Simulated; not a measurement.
# Bands of ZrIr$_{3}$

```yaml
crystal:
  lattice:
    - [3.94000, 0.00000, 0.00000]
    - [0.00000, 3.94000, 0.00000]
    - [0.00000, 0.00000, 3.94000]
  atoms:
    - { symbol: Zr, position: [0.00000, 0.00000, 0.00000] }
    - { symbol: Ir, position: [0.00000, 0.50000, 0.50000] }
    - { symbol: Ir, position: [0.50000, 0.00000, 0.50000] }
    - { symbol: Ir, position: [0.50000, 0.50000, 0.00000] }
```

Atom numbers follow the list: Zr1, Ir2, Ir3, Ir4.

The geometry is COD entry 1523584, unchecked; take it as a test cell.

Spin polarisation is left out, and whether a magnetic state lies lower isn't shown here.

Spin–orbit coupling is left out, though it moves levels of the heavy atoms by tenths of an eV or more.

Level of theory: DFT, PBE, all-electron LAPW, scalar-relativistic.

Settings: a Γ-centred 9×9×9 k mesh, Fermi–Dirac smearing of 0.03 eV, basis error target 1 meV/atom, no spin polarisation.

Points in fractions of the reciprocal vectors of this cell: Γ (0, 0, 0), X (0, 0.5, 0), M (0.5, 0.5, 0), R (0.5, 0.5, 0.5). The path joins them by straight lines in the order Γ–X–M–Γ–R–X–R–M; legs that retrace an earlier one aren't tabulated. Energies are in eV from the Fermi level.

**Question.** List the levels at M between -20 and 10 eV.

**Answer.** -4.94 (×2), -4.70, -3.97, -3.71, -3.32 (×2), -3.24, -3.20 (×2), -3.02, -1.69, -1.60, -1.57 (×2), -0.75, -0.64, 2.51 (×2), 2.95, 3.34 (×2), 6.94, 7.01.

**Question.** List the levels at R between -20 and 10 eV.

**Answer.** -6.58 (×3), -5.49, -3.07 (×3), -2.33 (×3), -1.70 (×2), -0.14, 1.14 (×3), 1.37 (×3), 3.72 (×3), 5.06 (×2), 9.40 (×3).

**Question.** List the levels at Γ between -20 and 10 eV.

**Answer.** -9.05, -6.29 (×2), -6.08, -5.69 (×3), -2.27 (×3), -0.01 (×2), 1.32, 1.90 (×3), 3.07 (×3), 4.40 (×2), 6.02 (×3).

**Question.** What is the band gap?

**Answer.** none: with an odd electron count and no spin polarisation the bands can't all be full, a metal in this set-up (spin order or a larger cell could open a gap).

Time and hardware: the run behind this (4 atoms in its input) needed 2.6 min on one thread (processor not recorded). Launch command: `dft run input.yaml --threads 1 --pin off --max-ram 3072MiB --backend cpu --events-out ev --progress --plain --runs-dir out`. The program was a development build.
